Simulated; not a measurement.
Input, command and steps of a relaxation.

```yaml
crystal:
  lattice:
    - [3.2440487659, 0.0, 0.0]
    - [-1.6220243829, 2.8094286424, 0.0]
    - [0.0, 0.0, 12.1992219951]
  atoms:
    - { symbol: Ta, position: [0.0, 0.0, 0.25] }
    - { symbol: Ta, position: [0.0, 0.0, 0.75] }
    - { symbol: S, position: [0.3333333333, 0.6666666667, 0.1210228991] }
    - { symbol: S, position: [0.6666666667, 0.3333333333, 0.6210228991] }
    - { symbol: S, position: [0.6666666667, 0.3333333333, 0.8789771009] }
    - { symbol: S, position: [0.3333333333, 0.6666666667, 0.3789771009] }
basis:
  ecutwfc: 420
kpoints:
  mp_grid: { grid: [12, 12, 4] }
hamiltonian:
  xc: pbesol
scf:
  occupations: { method: gaussian, width: 0.1 }
output:
  forces: true
  stress: true
  eigenvalues: true
relax:
  adjacent_minimum: "off"
  f_tol: 0.008
  max_steps: 40
  cell: { stress_tol: 0.015, fix: [a, b, gamma] }
```

```bash
dft run input.yaml --threads 1 --pin off --max-ram 2560MiB --backend cpu --events-out ev --progress --plain --runs-dir out
```

All numbers below come from an electronic-structure code, DFT PBEsol, scalar-relativistic, plane waves, PAW.

Of 5 frames 4 are shown, positions in Å and forces in eV/Å; the SCF threshold varies from step to step. Steps run on the plane waves of an earlier cell, with a Pulay correction in the pressure. The basis is chosen afresh for the last frame, the zero of the energies, and at times for earlier ones too; energy and pressure step there, also at an unchanged geometry.

```xyz
6
Lattice="3.2440 0.0000 0.0000 -1.6220 2.8094 0.0000 0.0000 0.0000 12.1992" Properties=species:S:1:pos:R:3:forces:R:3 pbc="T T T" step=1 free_energy_over_end_meV_per_atom=0.15 pressure_GPa=3.00
Ta    0.0000    0.0000    3.0498    0.0000    0.0000    0.0000
Ta    0.0000    0.0000    9.1494    0.0000    0.0000    0.0000
S     0.0000    1.8730    1.4764    0.0000    0.0000   -0.0495
S     1.6220    0.9365    7.5760    0.0000    0.0000   -0.0495
S     1.6220    0.9365   10.7228    0.0000    0.0000    0.0495
S     0.0000    1.8730    4.6232    0.0000    0.0000    0.0495
6
Lattice="3.2440 0.0000 0.0000 -1.6220 2.8094 0.0000 0.0000 0.0000 12.1176" Properties=species:S:1:pos:R:3:forces:R:3 pbc="T T T" step=2 free_energy_over_end_meV_per_atom=0.01 pressure_GPa=2.64
Ta    0.0000    0.0000    3.0294    0.0000    0.0000    0.0000
Ta    0.0000    0.0000    9.0882    0.0000    0.0000    0.0000
S     0.0000    1.8730    1.4517    0.0000    0.0000    0.0374
S     1.6220    0.9365    7.5104    0.0000    0.0000    0.0374
S     1.6220    0.9365   10.6659    0.0000    0.0000   -0.0374
S     0.0000    1.8730    4.6071    0.0000    0.0000   -0.0374
6
Lattice="3.2440 0.0000 0.0000 -1.6220 2.8094 0.0000 0.0000 0.0000 12.1101" Properties=species:S:1:pos:R:3:forces:R:3 pbc="T T T" step=3 free_energy_over_end_meV_per_atom=-0.02 pressure_GPa=2.82
Ta    0.0000    0.0000    3.0275    0.0000    0.0000    0.0000
Ta    0.0000    0.0000    9.0826    0.0000    0.0000    0.0000
S     0.0000    1.8730    1.4516    0.0000    0.0000    0.0045
S     1.6220    0.9365    7.5066    0.0000    0.0000    0.0045
S     1.6220    0.9365   10.6585    0.0000    0.0000   -0.0045
S     0.0000    1.8730    4.6034    0.0000    0.0000   -0.0045
6
Lattice="3.2440 0.0000 0.0000 -1.6220 2.8094 0.0000 0.0000 0.0000 12.1045" Properties=species:S:1:pos:R:3:forces:R:3 pbc="T T T" step=5 free_energy_over_end_meV_per_atom=0.00 pressure_GPa=2.85
Ta    0.0000    0.0000    3.0261    0.0000    0.0000    0.0000
Ta    0.0000    0.0000    9.0783    0.0000    0.0000    0.0000
S     0.0000    1.8730    1.4505    0.0000    0.0000   -0.0001
S     1.6220    0.9365    7.5027    0.0000    0.0000   -0.0001
S     1.6220    0.9365   10.6540    0.0000    0.0000    0.0001
S     0.0000    1.8730    4.6018    0.0000    0.0000    0.0001
```

The run took 32 s on 1 thread of Intel(R) Xeon(R) 6975P-C (Granite Rapids), with other jobs on the host, peak memory 0.49 GiB.

Spin–orbit coupling is left out, which can shift energies with elements as heavy as these. The cell holds layers, and where no dispersion correction was added their binding is poorly described.